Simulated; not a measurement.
## Perturbing In₂O₃

Base: a COD entry, ions relaxed with PBE at fixed cell.

```yaml
crystal:
  lattice:
    - [2.74350, 1.58396, 4.83667]
    - [-2.74350, 1.58396, 4.83667]
    - [0.00000, -3.16792, 4.83667]
  atoms:
    - { symbol: In, position: [0.35792, 0.35792, 0.35792] }
    - { symbol: In, position: [0.14208, 0.14208, 0.14208] }
    - { symbol: In, position: [0.64208, 0.64208, 0.64208] }
    - { symbol: In, position: [0.85792, 0.85792, 0.85792] }
    - { symbol: O, position: [0.54592, 0.95408, 0.25000] }
    - { symbol: O, position: [0.25000, 0.54592, 0.95408] }
    - { symbol: O, position: [0.95408, 0.25000, 0.54592] }
    - { symbol: O, position: [0.45408, 0.04592, 0.75000] }
    - { symbol: O, position: [0.75000, 0.45408, 0.04592] }
    - { symbol: O, position: [0.04592, 0.75000, 0.45408] }
```

Atom numbers follow the list; atoms alike are taken as one site, whose name carries the number of the first.

The numbers come from a DFT calculation (PBE, plane waves and PAW, scalar-relativistic, 420 eV cutoff, Γ-centred 7×7×7 k-points, Fermi–Dirac smearing 0.02 eV).

Task: Variant: z stretched by 2 %, ions relaxed. What happens to the gradients (10²¹ V/m²)?

Result: 

| site | atoms | V_zz base | η base | V_zz variant | η variant |
| --- | --- | --- | --- | --- | --- |
| In | 1, 2, 3, 4 | 4.81 | 0.00 | 3.77 | 0.00 |
| O | 5, 6, 7, 8, 9, … | -4.41 | 0.56 | -4.55 | 0.66 |

The largest change of V_zz is on In, from 4.81 to 3.77. In per cent, |V_zz| changes by -22 on In, +3 on O (all sites that start above 0.5).

For the base: At this cell the PBE pressure is 8 GPa, so with PBE the cell would grow if it were relaxed. Without spin–orbit coupling (the program notes it for In) the gradients can shift by some per cent, and by up to a factor of two, as the program warns.
For the variant: Without spin–orbit coupling (the program notes it for In) the gradients can shift by some per cent, and by up to a factor of two, as the program warns. At this changed cell the PBE pressure is 5 GPa.

Run times: of two timed runs behind this (inputs of 10 atoms), the shorter needed 12 s of wall time and the longer 17 s, on 4 threads of Arm Neoverse V2. Launch command: `dft run input.yaml --threads 4 --pin off --max-ram 8192MiB --backend cpu --events-out ev --progress --plain --runs-dir out`. The hosts were shared, and the program was a development build.
